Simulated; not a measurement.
## 4 guesses for InGaP₂ and where they end

Computed with DFT PBE, scalar-relativistic, plane waves, PAW. Settings: cutoff 420 eV, Γ-centred meshes spaced at most about 0.3 Å⁻¹, and about 0.25 Å⁻¹ or finer for metals (2π included), Gaussian smearing. No spin polarisation in the final relaxations.

Each guess was relaxed in cell and atoms at zero pressure, within the symmetry of its start. These are static total energies at zero pressure. Coordination counts P atoms around Ga and In (those within 1.25 times the shortest such distance or 1.15 times the sum of covalent radii; the shortest distance is added where it is long for a bond).

```json
{"guess": "1", "made from": "a Materials Project cell", "start group": "R3m", "V start (Å³/atom)": "23.6", "end group": "R3m", "V end (Å³/atom)": "23.6", "coordination at the end": "In 4, Ga 4", "gap on mesh (eV)": "0.53", "E over the lowest end (meV/atom)": "0"}
{"guess": "2", "made from": "random cell", "start group": "Immm", "V start (Å³/atom)": "21.2", "end group": "?", "V end (Å³/atom)": "?", "coordination at the end": "?", "gap on mesh (eV)": "?", "E over the lowest end (meV/atom)": "?"}
{"guess": "3", "made from": "random cell", "start group": "P6/mmm", "V start (Å³/atom)": "21.2", "end group": "P6/mmm", "V end (Å³/atom)": "18.8", "coordination at the end": "In 2, Ga 2", "gap on mesh (eV)": "0", "E over the lowest end (meV/atom)": "637"}
{"guess": "4", "made from": "random cell", "start group": "Pmm2", "V start (Å³/atom)": "20.3", "end group": "Pmmm", "V end (Å³/atom)": "28.2", "coordination at the end": "In 4 from 3.0 Å, Ga 4 from 3.6 Å", "gap on mesh (eV)": "0", "E over the lowest end (meV/atom)": "814"}
```

Guess 2 as it starts:

```cif
data_structure
_symmetry_space_group_name_H-M 'Immm'
_symmetry_Int_Tables_number 71
_cell_length_a 4.0727
_cell_length_b 5.9466
_cell_length_c 6.9901
_cell_angle_alpha 90.000
_cell_angle_beta 90.000
_cell_angle_gamma 90.000
_cell_volume 169.29
loop_
_atom_site_label
_atom_site_type_symbol
_atom_site_symmetry_multiplicity
_atom_site_Wyckoff_symbol
_atom_site_fract_x
_atom_site_fract_y
_atom_site_fract_z
_atom_site_occupancy
In1 In 2 b 0.50000 0.00000 0.00000 1
Ga1 Ga 2 c 0.00000 0.00000 0.50000 1
P1 P 4 j 0.50000 0.00000 0.63674 1
```

**Question.** Predict the end of this guess and its energy over the lowest end.

**Answer.** It ends in space group Immm (No. 71), with a = 4.704 Å, b = 5.713 Å, c = 7.935 Å, 26.7 Å³/atom and no gap. It lies 0.75 eV/atom over the lowest end, above guess 3 and below guess 4. Counting P atoms around Ga and In, this end has In 2, Ga 4 and the lowest (guess 1) has In 4, Ga 4. This end holds P–P pairs (shortest 2.14 Å); in the lowest (guess 1) the shortest P–P distance is 3.90 Å.

```
CELL_PARAMETERS angstrom
-2.35222 2.85674 3.96735
2.35222 -2.85674 3.96735
2.35222 2.85674 -3.96735
ATOMIC_POSITIONS crystal
In 0.00000 0.50000 0.50000
Ga 0.50000 0.50000 0.00000
P 0.63506 0.13506 0.50000
P 0.36494 0.86494 0.50000
```

The zero of energy is the elements' standard structures at the same level; no fitted shifts are applied. The references include black phosphorus.

**Question.** Is the lowest end bound against the elements?

**Answer.** Yes: its formation energy is −0.302 eV/atom. A negative formation energy is needed for stability but isn't enough: competing phases decide.

Kohn–Sham gaps at this level usually fall short of measured ones. The reference form of P is held partly by dispersion forces, which this level lacks. Cells relaxed within their symmetry can be saddle points. Some candidate types were left out of the draw beforehand, so a known form may be missing.

Only guess 1 keeps both metals four-coordinate by P and has no P–P bonds, and it is the only end with a gap. This fits the octet count of a III–V compound: Ga and In each supply three electrons, which fill the phosphide valence shell through polar sp³ bonds. In the end of guess 2, each P–P bond takes over part of that role, so the pair needs fewer electrons from the metals. The surplus probably occupies metal-centred states, helped by the close Ga–In contacts along b, which would explain the missing gap. Density alone does not set the order, since the densest end, guess 3, and the loosest, guess 4, both lie far above guess 1.

The R3m end is consistent with the CuPt-type order known from epitaxial films, where surface effects during growth favour it. Its first place here therefore doesn't make it the bulk ground state; chalcopyrite-type order and separation into GaP and InP, which relieves the size-mismatch strain, remain untested.

Run times: 4 of the runs behind this (PBE cell relaxation; inputs of 4 atoms) took 63 s to 12 min of wall time each, on one thread of Intel Xeon Platinum 8488C (Sapphire Rapids). Launch command: `dft run input.yaml --threads 1 --pin off --max-ram 2560MiB --backend cpu --events-out ev --progress --plain --runs-dir out`. The hosts were shared, so the times are rough. The program was a development build.
